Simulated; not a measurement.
## AgI: electron density at the nuclei under pressure

```yaml
crystal:
  lattice:
    - [4.58000, 0.00000, 0.00000]
    - [0.00000, 4.58000, 0.00000]
    - [0.00000, 0.00000, 6.00000]
  atoms:
    - { symbol: Ag, position: [0.00000, 0.00000, 0.00000] }
    - { symbol: Ag, position: [0.50000, 0.50000, 0.00000] }
    - { symbol: I, position: [0.50000, 0.00000, 0.30000] }
    - { symbol: I, position: [0.00000, 0.50000, 0.70000] }
```

Atoms are numbered in the order listed.

The cell is COD entry 1509387, as deposited and not checked against the literature; nothing was relaxed.

No spin–orbit coupling, which matters for the heavy atoms here.

These are results of an electronic-structure code, DFT, PBE, all-electron PAW with datasets made for the crystal, scalar-relativistic, not measurements.

The runs use a Γ-centred 5×5×4 k mesh, Fermi–Dirac smearing of 0.01 eV, cutoff 240 eV (chosen by the program for this cell), no spin polarisation.

The contact density is the mean electron density over the nuclear volume; its changes set Mössbauer isomer shifts. Changes below are taken from the unscaled cell, where it is 948373 e/Å³ at Ag1, 1.60375e+06 e/Å³ at I3.

```json
{"V/V(cell)": "0.9400", "P (GPa)": "3.2", "Δρ(0) Ag1 (e/Å³)": "4.65", "Δρ(0) I3 (e/Å³)": "?"}
{"V/V(cell)": "0.9600", "P (GPa)": "2.2", "Δρ(0) Ag1 (e/Å³)": "3.03", "Δρ(0) I3 (e/Å³)": "?"}
{"V/V(cell)": "0.9800", "P (GPa)": "1.4", "Δρ(0) Ag1 (e/Å³)": "1.48", "Δρ(0) I3 (e/Å³)": "-0.33"}
{"V/V(cell)": "0.9900", "P (GPa)": "1.0", "Δρ(0) Ag1 (e/Å³)": "?", "Δρ(0) I3 (e/Å³)": "-0.16"}
{"V/V(cell)": "1.0000", "P (GPa)": "0.7", "Δρ(0) Ag1 (e/Å³)": "0.00", "Δρ(0) I3 (e/Å³)": "0.00"}
{"V/V(cell)": "1.0100", "P (GPa)": "0.3", "Δρ(0) Ag1 (e/Å³)": "-0.72", "Δρ(0) I3 (e/Å³)": "0.15"}
{"V/V(cell)": "1.0200", "P (GPa)": "0.0", "Δρ(0) Ag1 (e/Å³)": "-1.41", "Δρ(0) I3 (e/Å³)": "0.30"}
{"V/V(cell)": "1.0400", "P (GPa)": "-0.6", "Δρ(0) Ag1 (e/Å³)": "-2.77", "Δρ(0) I3 (e/Å³)": "0.58"}
{"V/V(cell)": "1.0600", "P (GPa)": "-1.1", "Δρ(0) Ag1 (e/Å³)": "-4.06", "Δρ(0) I3 (e/Å³)": "0.84"}
```

(1) Fill in "Δρ(0) Ag1 (e/Å³)" for the row "0.9900".

(2) What belongs in the row "0.9400", column "Δρ(0) I3 (e/Å³)"?

(3) Fill in "Δρ(0) I3 (e/Å³)" for the row "0.9600".

The datasets are made afresh for each cell, so very small changes are uncertain. Scalar relativity leaves out the p1/2 density at heavy nuclei.

## Answers

(1) 0.73.

(2) -1.06.

(3) -0.68.

Run times: 9 timed runs behind this (inputs of 4 atoms) needed 5.5 to 18 s of wall time each (median 7.8 s), on one thread of Arm Neoverse V2 or Intel Xeon 6975P-C (Granite Rapids). Launch command: `dft run input.yaml --threads 1 --pin off --max-ram 4096MiB --backend cpu --events-out ev --progress --plain --runs-dir out`. The hosts were shared, so the times are rough. The program was a development build.
